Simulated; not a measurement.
The system is FeSi2 (Linzhiite).

```xyz
3
Lattice="2.6840 0.0000 0.0000 0.0000 2.6840 0.0000 0.0000 0.0000 5.1280" Properties=species:S:1:pos:R:3 pbc="T T T"
Fe    0.0000    0.0000    0.0000
Si    1.3420    1.3420    3.7434
Si    1.3420    1.3420    1.3846
```

```yaml
Program: an electronic-structure code
Task: single point
Functional: PBE
Potentials_or_basis: built-in PAW
Cutoff: "420 eV (not typed: the program's choice for these potentials)"
k_mesh: 10 × 10 × 5
Occupations: fermi-dirac, width 0.05 eV
Spin: collinear spin, ferromagnetic start
Starting_moments: "[3.0, 0.0, 0.0] μB"
```

On this cell: pressure 3.6 GPa; largest force 0.462 eV/Å; net moment 0.09 μB per cell; site moments Fe +0.10; Si -0.00 μB; band gap on the k mesh none (metal or under the smearing width).

The same run follows on a disturbed copy (atoms moved at random, drawn with an rms of 0.05 Å):

```
Fe Si
1.0
     2.68400    0.00000    0.00000
     0.00000    2.68400    0.00000
     0.00000    0.00000    5.12800
Fe Si
1 2
Direct
  0.98344 0.99065 0.99585
  0.51457 0.50864 0.73336
  0.48950 0.48977 0.26766
```

Task: What changes?

Result: The energy (extrapolated to zero smearing) moves by +17.0 meV/atom; pressure 4.8 GPa; largest force 1.295 eV/Å; net moment 0.10 μB per cell; site moments Fe +0.11; Si -0.00 μB; band gap on the k mesh none (metal or under the smearing width).

Forces in eV/Å, atoms in the order of the input:
```
Fe   0.502  0.244  0.424
Si  -0.480 -0.291 -1.167
Si  -0.022  0.046  0.744
```

Stress tensor (GPa, compression positive):
```
5.75 0.38 1.80
0.38 5.85 1.32
1.80 1.32 2.72
```

Caveats: the starting moments weren't kept.

Of two timed runs behind this (PBE single point; inputs of 3 atoms), the shorter took 5.8 s of wall time and the longer 37 s, on 2 threads of Arm Neoverse V1. Launch command: `dft run input.yaml --threads 2 --pin off --max-ram 5120MiB --backend cpu --events-out ev --progress --plain --runs-dir out`. The hosts were shared, so the times are rough. The program was a development build.
